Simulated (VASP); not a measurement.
# InP (R3m) in VASP: further runs

One crystal, InP, is run at these levels: PBE; tasks: single point.

Program: VASP 6.6.1. These are calculated values, not measurements. Logs are shortened: lines on timing, memory, paths and dates and some standing lists are left out, and cuts for length are marked.

**1. The crystal as given**

The structure is trigonal, space group R3m (No. 160). The conventional cell has a = 4.246 Å, b = 4.246 Å, c = 9.672 Å, α = 90.00°, β = 90.00°, γ = 120.00°. Around In (site symmetry 3m) lie 4 P at 2.42 to 2.58 Å. P (site symmetry 3m) is surrounded by 4 In at 2.42 to 2.58 Å.

**2. Single point, PBE**

File INCAR:

```
SYSTEM = InP
PREC = Accurate
ENCUT = 520
EDIFF = 1E-6
ISMEAR = 0
SIGMA = 0.05
LREAL = .FALSE.
LASPH = .TRUE.
NELM = 100
ALGO = Normal
ISIF = 2
LWAVE = .FALSE.
LCHARG = .TRUE.
GGA = PE
LELF = .TRUE.
LVHAR = .TRUE.
NBANDS = 16
```

File KPOINTS:

```
Automatic mesh
0
G
  10 10 10
  0 0 0
```

File POSCAR:

```
InP
1.0
   -0.1401051794      2.8621486645      2.8621486645
    2.8621486645     -0.1401051794      2.8621486645
    2.8621486645      2.8621486645     -0.1401051794
In P
1 1
Direct
    0.0000000000      0.0000000000      0.0000000000
    0.7500000000      0.7500000000      0.7500000000
```

Potentials or basis: VASP PAW PBE potentials, release 64 (In_d, P).

Run with:

```bash
> cat potpaw_PBE.64/In_d/POTCAR potpaw_PBE.64/P/POTCAR > POTCAR
> mpirun -np 1 vasp_std > vasp.out
```

OUTCAR:

```text
SYSTEM = InP
   PREC = Accurate
   ENCUT = 520
   EDIFF = 1E-6
   ISMEAR = 0
   LREAL = .FALSE.
   LASPH = .TRUE.
   NELM = 100
   ISIF = 2
   GGA = PE

 ion  position               nearest neighbor table
   1  0.000  0.000  0.000-   2 2.42   2 2.58   2 2.58   2 2.58
   2  0.750  0.750  0.750-   1 2.42   1 2.58   1 2.58   1 2.58

  LATTYP: Found a trigonal (rhomboedric) cell.
 ALAT       =     4.0501135066
 COS(alpha) =     0.4505091948

  Lattice vectors:

 A1 = (  -0.1401051794,   2.8621486645,   2.8621486645)
 A2 = (   2.8621486645,  -0.1401051794,   2.8621486645)
 A3 = (   2.8621486645,   2.8621486645,  -0.1401051794)

Analysis of symmetry for initial positions (statically):
=====================================================================
 Subroutine PRICEL returns:
 Original cell was already a primitive cell.

 Routine SETGRP: Setting up the symmetry group for a
 trigonal (rhombohedral) supercell.

 Subroutine GETGRP returns: Found  6 space group operations
 (whereof  6 operations were pure point group operations)
 out of a pool of 12 trial point group operations.

The static configuration has the point symmetry C_3v.

Analysis of symmetry for dynamics (positions and initial velocities):
=====================================================================
 Subroutine PRICEL returns:
 Original cell was already a primitive cell.

 Routine SETGRP: Setting up the symmetry group for a
 trigonal (rhombohedral) supercell.

 Subroutine GETGRP returns: Found  6 space group operations
 (whereof  6 operations were pure point group operations)
 out of a pool of 12 trial point group operations.

The dynamic configuration has the point symmetry C_3v.

 Subroutine INISYM returns: Found  6 space group operations
 (whereof  6 operations are pure point group operations),
 and found     1 'primitive' translations

----------------------------------------------------------------------------------------

                                     Primitive cell

  volume of cell :      50.3333

  direct lattice vectors                    reciprocal lattice vectors
    -0.140105179  2.862148664  2.862148664    -0.162363085  0.170720009  0.170720009
     2.862148664 -0.140105179  2.862148664     0.170720009 -0.162363085  0.170720009
     2.862148664  2.862148664 -0.140105179     0.170720009  0.170720009 -0.162363085

  length of vectors
     4.050113507  4.050113507  4.050113507     0.290950880  0.290950880  0.290950880

  position of ions in fractional coordinates (direct lattice)
     0.000000000  0.000000000  0.000000000
     0.750000000  0.750000000  0.750000000

  ion indices of the primitive-cell ions
   primitive index   ion index
                 1           1
                 2           2

----------------------------------------------------------------------------------------

 KPOINTS: Automatic mesh

Automatic generation of k-mesh.
 Grid dimensions read from file:
 generate k-points for:   10   10   10

 Generating k-lattice:

  Cartesian coordinates                     Fractional coordinates (reciprocal lattice)
    -0.016236309  0.017072001  0.017072001     0.100000000 -0.000000000 -0.000000000
     0.017072001 -0.016236309  0.017072001    -0.000000000  0.100000000 -0.000000000
     0.017072001  0.017072001 -0.016236309    -0.000000000 -0.000000000  0.100000000

  Length of vectors
     0.029095088  0.029095088  0.029095088

  Shift w.r.t. Gamma in fractional coordinates (k-lattice)
     0.000000000  0.000000000  0.000000000

 Subroutine IBZKPT returns following result:
 ===========================================

 Found    116 irreducible k-points:

 Following reciprocal coordinates:
            Coordinates               Weight
  0.000000  0.000000  0.000000      1.000000
  0.100000  0.000000  0.000000      6.000000
  0.200000  0.000000  0.000000      6.000000
  0.300000  0.000000 -0.000000      6.000000
  0.400000  0.000000 -0.000000      6.000000
  0.500000  0.000000 -0.000000      3.000000
[... 16 lines left out ...]
  0.300000  0.300000 -0.000000      6.000000
  0.400000  0.300000 -0.000000     12.000000
 [... further k-points ...]
   k-points           NKPTS =    116   k-points in BZ     NKDIM =    116   number of bands    NBANDS=     16
   number of dos      NEDOS =    301   number of ions     NIONS =      2
   total plane-waves  NPLWV =  27000
   dimension x,y,z NGX =    30 NGY =   30 NGZ =   30
   dimension x,y,z NGXF=    60 NGYF=   60 NGZF=   60
   ions per type =               1   1
   NGX,Y,Z   is equivalent  to a cutoff of  12.31, 12.31, 12.31 a.u.
   NGXF,Y,Z  is equivalent  to a cutoff of  24.63, 24.63, 24.63 a.u.
 SYSTEM =  InP
   PREC   = accura    normal or accurate (medium, high low for compatibility)
   ISTART =      0    job   : 0-new  1-cont  2-samecut
   ICHARG =      2    charge: 1-file 2-atom 10-const
   ISPIN  =      1    spin polarized calculation?
   LNONCOLLINEAR =      F non collinear calculations
   LSORBIT =      F    spin-orbit coupling
   LASPH  =      T    aspherical Exc in radial PAW
   ENCUT  =  520.0 eV  38.22 Ry    6.18 a.u.   7.53  7.53  7.53*2*pi/ulx,y,z
   NELM   =    100;   NELMIN=  2; NELMDL= -5     # of ELM steps
   EDIFF  = 0.1E-05   stopping-criterion for ELM
   LREAL  =      F    real-space projection
   EDIFFG = 0.1E-04   stopping-criterion for IOM
   NSW    =      0    number of steps for IOM
   IBRION =     -1    ionic relax: 0-MD 1-quasi-New 2-CG
   NFREE  =      0    steps in history (QN), initial steepest desc. (CG)
   ISIF   =      2    stress and relaxation
   ISYM   =      2    0-nonsym 1-usesym 2-fastsym
   POTIM  = 0.5000    time-step for ionic-motion
   TEBEG  =    0.0;   TEEND  =   0.0 temperature during run
   PSTRESS=    0.0 pullay stress
   NELECT =      18.0000    total number of electrons
   NUPDOWN=      -1.0000    fix difference up-down
   EMIN   =  10.00;   EMAX   =-10.00  energy-range for DOS
   EFERMI =   0.00;   METHOD = LEGACY
   ISMEAR =     0;   SIGMA  =   0.05  broadening in eV -4-tet -1-fermi 0-gaus
   EFERMI_NEDOS =   21; number of points for ismear=-14 and -15
   IALGO  =     38    algorithm
   IMIX   =      4    mixing-type and parameters
     AMIX     =   0.40;   BMIX     =  1.00
     AMIX_MAG =   1.60;   BMIX_MAG =  1.00
  volume/ion in A,a.u.               =      25.17       169.83
  Fermi-wavevector in a.u.,A,eV,Ry     =   1.162021  2.195901 18.371846  1.350293
  Thomas-Fermi vector in A             =   2.298587
   LORBIT       =      0    0 simple, 1 ext, 2 COOP (PROOUT), +10 PAW based schemes
   GGA     = PE    functional components
   LHFCALC =     F    Hartree Fock is set to
   AEXX    =    0.0000 exact exchange contribution
   IVDW    =     0    specifies the selected vdW correction
   LEPSILON=     F    determine dielectric tensor
   LRPA    =     F    only Hartree local field effects (RPA)
 non-spin polarized calculation
 Gauss-broadening in eV      SIGMA  =   0.05
  energy-cutoff  :      520.00
  volume of cell :       50.33
 maximum number of plane-waves:      1374
   NGX = 15   NGY = 15   NGZ = 15

 number of electron      17.9999997 magnetization

 Free energy of the ion-electron system (eV)
  ---------------------------------------------------
  ext. energy  EPLUGINS =         0.00000000
  ---------------------------------------------------
  free energy    TOTEN  =        -8.29715762 eV

  energy without entropy =       -8.29715762  energy(sigma->0) =       -8.29715762

 E-fermi :   5.5219     XC(G=0):  -9.2826

 val. band max:        5.2564106841   @ k =   0.0000   0.0000   0.0000
 cond. band min:       5.8359611808   @ k =   0.0000   0.0000   0.0000
 fundamental gap:      0.5795504967
 Fermi energy:         5.5218662695

 k-point     1 :       0.0000    0.0000    0.0000
  band No.  band energies     occupation
      1      -9.0541      2.00000
      2      -8.9985      2.00000
      3      -8.9985      2.00000
      4      -8.8566      2.00000
      5      -8.8566      2.00000
      6      -6.3346      2.00000
[... 8 lines left out ...]
     15      14.6790      0.00000
     16      14.6790      0.00000

 k-point     2 :       0.1000    0.0000    0.0000
  band No.  band energies     occupation
      1      -9.0575      2.00000
      2      -9.0010      2.00000
      3      -8.9950      2.00000
      4      -8.8568      2.00000
      5      -8.8564      2.00000
      6      -6.2250      2.00000
[... 8 lines left out ...]
     15      14.1294      0.00000
     16      14.5991      0.00000

 k-point     3 :       0.2000    0.0000    0.0000
  band No.  band energies     occupation
      1      -9.0755      2.00000
      2      -8.9983      2.00000
      3      -8.9867      2.00000
      4      -8.8565      2.00000
      5      -8.8548      2.00000
      6      -5.9108      2.00000
[... 8 lines left out ...]
     15      13.9752      0.00000
     16      14.7506      0.00000

 k-point     4 :       0.3000    0.0000   -0.0000
  band No.  band energies     occupation
      1      -9.1047      2.00000
      2      -8.9886      2.00000
      3      -8.9785      2.00000
      4      -8.8539      2.00000
      5      -8.8501      2.00000
      6      -5.4436      2.00000
[... 8 lines left out ...]
     15      14.1571      0.00000
     16      14.5702      0.00000
[... 324 lines left out ...]
 k-point    22 :      -0.2000    0.2000    0.0000
  band No.  band energies     occupation
      1      -9.1075      2.00000
      2      -8.9921      2.00000
      3      -8.9656      2.00000
      4      -8.8593      2.00000
      5      -8.8509      2.00000
      6      -5.3024      2.00000
[... 8 lines left out ...]
     15      15.2734      0.00000
     16      16.4172      0.00000

 k-point    23 :       0.3000    0.3000   -0.0000
  band No.  band energies     occupation
      1      -9.1599      2.00000
      2      -8.9568      2.00000
      3      -8.9237      2.00000
      4      -8.8901      2.00000
      5      -8.8349      2.00000
      6      -5.0832      2.00000
[... 8 lines left out ...]
     15      15.3764      0.00000
     16      18.0527      0.00000

 k-point    24 :       0.4000    0.3000   -0.0000
  band No.  band energies     occupation
      1      -9.1792      2.00000
      2      -8.9453      2.00000
      3      -8.9155      2.00000
      4      -8.8919      2.00000
      5      -8.8309      2.00000
      6      -4.6726      2.00000
[... 8 lines left out ...]
     15      15.7916      0.00000
     16      17.8572      0.00000

 [... further k-points ...]

------------------------ aborting loop because EDIFF is reached ----------------------------------------

  FORCE on cell =-STRESS in cart. coord.  units (eV):
  Direction    XX          YY          ZZ          XY          YZ          ZX
  --------------------------------------------------------------------------------------
  -------------------------------------------------------------------------------------
  Total        1.2289305      1.2289305      1.2289305      1.2155861      1.2155861      1.2155861
  in kB       39.1185475     39.1185475     39.1185475     38.6937764     38.6937764     38.6937764
  external PRESSURE =      39.1185475 kB  Pullay stress =       0.0000000 kB

 VOLUME and BASIS-vectors are now :
 -----------------------------------------------------------------------------
  energy-cutoff  :      520.00
  volume of cell :       50.33
      direct lattice vectors                 reciprocal lattice vectors
    -0.140105179  2.862148664  2.862148664    -0.162363085  0.170720009  0.170720009
     2.862148664 -0.140105179  2.862148664     0.170720009 -0.162363085  0.170720009
     2.862148664  2.862148664 -0.140105179     0.170720009  0.170720009 -0.162363085

 POSITION                                       TOTAL-FORCE (eV/Angst)
 -----------------------------------------------------------------------------------
      0.00000      0.00000      0.00000         0.533022      0.533022      0.533022
      4.18814      4.18814      4.18814        -0.533022     -0.533022     -0.533022
 -----------------------------------------------------------------------------------
    total drift:                                0.000092      0.000092      0.000092

  FREE ENERGIE OF THE ION-ELECTRON SYSTEM (eV)
  ---------------------------------------------------
  free  energy   TOTEN  =        -8.2971576163 eV

  energy  without entropy=       -8.2971576163  energy(sigma->0) =       -8.29715762
```

Run time: 46 s. Hardware: 1 thread of AMD EPYC 9R45 (Zen 5), shared host; peak memory 0.2 GiB.

What came out:

```
Free energy            : -8.2972 eV
Pressure               : 3.9 GPa
Largest force          : 0.923 eV/Å
Band gap on the k mesh : 0.58 eV, direct
```

Forces on the atoms (eV/Å):
```
In   0.533  0.533  0.533
P   -0.533 -0.533 -0.533
```

Levels at points of the mesh, in eV from the valence-band top:
| k point | band 6 | band 7 | band 8 | band 9 | band 10 | band 11 | band 12 | band 13 |
| --- | --- | --- | --- | --- | --- | --- | --- | --- |
| (0.00, 0.00, 0.00) | -11.59 | -0.12 | -0.12 | 0.00 | 0.58 | 3.72 | 3.72 | 4.81 |
| (0.50, 0.00, 0.00) | -9.97 | -5.78 | -0.94 | -0.93 | 1.57 | 4.52 | 5.21 | 7.02 |
| (0.50, 0.50, 0.00) | -9.21 | -5.81 | -2.60 | -2.15 | 1.58 | 2.34 | 8.69 | 9.42 |
| (0.50, 0.50, 0.50) | -9.53 | -5.85 | -1.32 | -1.32 | 0.98 | 4.48 | 4.48 | 6.95 |

Caveat: spin-orbit coupling is left out, which moves the levels of the heavy elements.

**3. Single point, PBE**

File INCAR:

```
SYSTEM = InP
  ALGO = Normal
  EDIFF = 1E-6
  ENCUT = 520
  GGA = PE
  ISIF = 2
  ISMEAR = 0
  LASPH = .TRUE.
  LCHARG = .TRUE.
  LELF = .TRUE.
  LREAL = .FALSE.
  LVHAR = .TRUE.
  LWAVE = .FALSE.
  NBANDS = 16
  NELM = 100
  PREC = Accurate
  SIGMA = 0.05
```

File KPOINTS:

```
k-points
0
G
  10 10 10
  0 0 0
```

File POSCAR:

```
InP
1.0
   -0.9265311848      2.5479607582      2.5479607582
    2.5479607582     -0.9265311848      2.5479607582
    2.5479607582      2.5479607582     -0.9265311848
In P
1 1
Direct
    0.0000000000      0.0000000000      0.0000000000
    0.7500000000      0.7500000000      0.7500000000
```

Potentials or basis: VASP PAW PBE potentials, release 64 (In_d, P).

Run with:

```bash
> cat potpaw_PBE.64/In_d/POTCAR potpaw_PBE.64/P/POTCAR > POTCAR
> mpirun -np 1 vasp_std > vasp.out
```

Wall time 42 s (1 thread of AMD EPYC 9R45 (Zen 5), shared host); peak memory 0.19 GiB.

It converged, with:

- Free energy: -2.1597 eV
- Pressure: 43.1 GPa
- Largest force: 22.130 eV/Å
- Band gap on the k mesh: none (metal or under the smearing width)

Forces on the atoms (eV/Å):
```
In   12.777  12.777  12.777
P   -12.777 -12.777 -12.777
```

Stress tensor (GPa, compression positive):
```
43.12 47.15 47.15
47.15 43.12 47.15
47.15 47.15 43.12
```

Levels at points of the mesh, in eV from the Fermi level:
| k point | band 6 | band 7 | band 8 | band 9 | band 10 | band 11 | band 12 | band 13 |
| --- | --- | --- | --- | --- | --- | --- | --- | --- |
| (0.00, 0.00, 0.00) | -11.68 | -1.21 | -0.16 | -0.16 | -0.11 | 2.50 | 2.50 | 9.76 |
| (0.50, 0.00, 0.00) | -10.55 | -5.80 | -0.37 | 0.11 | 1.46 | 3.72 | 5.34 | 7.41 |
| (0.50, 0.50, 0.00) | -9.54 | -5.33 | -3.89 | -0.55 | 0.64 | 3.89 | 6.91 | 7.59 |
| (0.50, 0.50, 0.50) | -8.61 | -4.98 | -2.86 | -2.86 | -0.46 | 2.84 | 2.84 | 5.24 |

Caveat: the pressure on the cell as given is tens of GPa; forces of over 1 eV/Å show positions far from the minimum, so gaps and moduli don't describe the material at rest.

**4. Single point, PBE**

File INCAR:

```
ALGO     = Fast           # electronic algorithm
EDIFF    = 1E-6           # SCF threshold, eV
ENCUT    = 520            # plane-wave cutoff, eV
GGA      = PE             # functional
ISIF     = 2              # what is computed and relaxed
ISMEAR   = 0              # smearing method
LASPH    = T              # aspherical terms in the spheres
LCHARG   = F              # write CHGCAR
LREAL    = F              # projectors in reciprocal space
LWAVE    = F              # write WAVECAR
NBANDS   = 16             # bands
NELM     = 100            # most SCF steps
PREC     = Accurate       # precision mode
SIGMA    = 0.05           # smearing width, eV
```

File KPOINTS:

```
k-points
0
Gamma
  10 10 10
```

File POSCAR:

```
InP
1.0
   -0.6350808465      2.6498200837      2.6498200837
    2.6498200837     -0.6350808465      2.6498200837
    2.6498200837      2.6498200837     -0.6350808465
In P
1 1
Direct
    0.0000000000      0.0000000000      0.0000000000
    0.7500000000      0.7500000000      0.7500000000
```

Run with:

```bash
> cat potpaw_PBE.64/In_d/POTCAR potpaw_PBE.64/P/POTCAR > POTCAR
> mpirun -np 1 vasp_std > vasp.out
```

It took 58 s on 1 thread of AMD EPYC 9R45 (Zen 5), shared host; peak memory 0.19 GiB.

Results (log left out):

```yaml
Free_energy: -5.9557 eV
Pressure: 19.8 GPa
Largest_force: 9.558 eV/Å
Band_gap_on_the_k_mesh: none (metal or under the smearing width)
```

Forces on the atoms (eV/Å):
```
In   5.518  5.518  5.518
P   -5.518 -5.518 -5.518
```

Stress tensor (GPa, compression positive):
```
19.85 25.89 25.89
25.89 19.85 25.89
25.89 25.89 19.85
```

Levels at points of the mesh, in eV from the Fermi level:
| k point | band 5 | band 6 | band 7 | band 8 | band 9 | band 10 | band 11 | band 12 | band 13 | band 14 |
| --- | --- | --- | --- | --- | --- | --- | --- | --- | --- | --- |
| (0.00, 0.00, 0.00) | -14.33 | -11.52 | -0.51 | -0.03 | -0.03 | 0.20 | 2.94 | 2.94 | 8.75 | 9.80 |
| (0.50, 0.00, 0.00) | -14.34 | -10.24 | -5.66 | -0.44 | -0.14 | 1.79 | 4.03 | 6.02 | 8.33 | 8.54 |
| (0.50, 0.50, 0.00) | -14.31 | -9.24 | -5.51 | -3.27 | -0.86 | 0.91 | 3.70 | 6.91 | 8.45 | 9.59 |
| (0.50, 0.50, 0.50) | -14.34 | -8.55 | -5.52 | -2.19 | -2.19 | -0.10 | 3.58 | 3.58 | 6.06 | 11.21 |

Caveat: so large a pressure means that the cell lies far from this level's equilibrium, or that cutoff or potentials fall short; forces of over 1 eV/Å show positions far from the minimum, so gaps and moduli don't describe the material at rest.
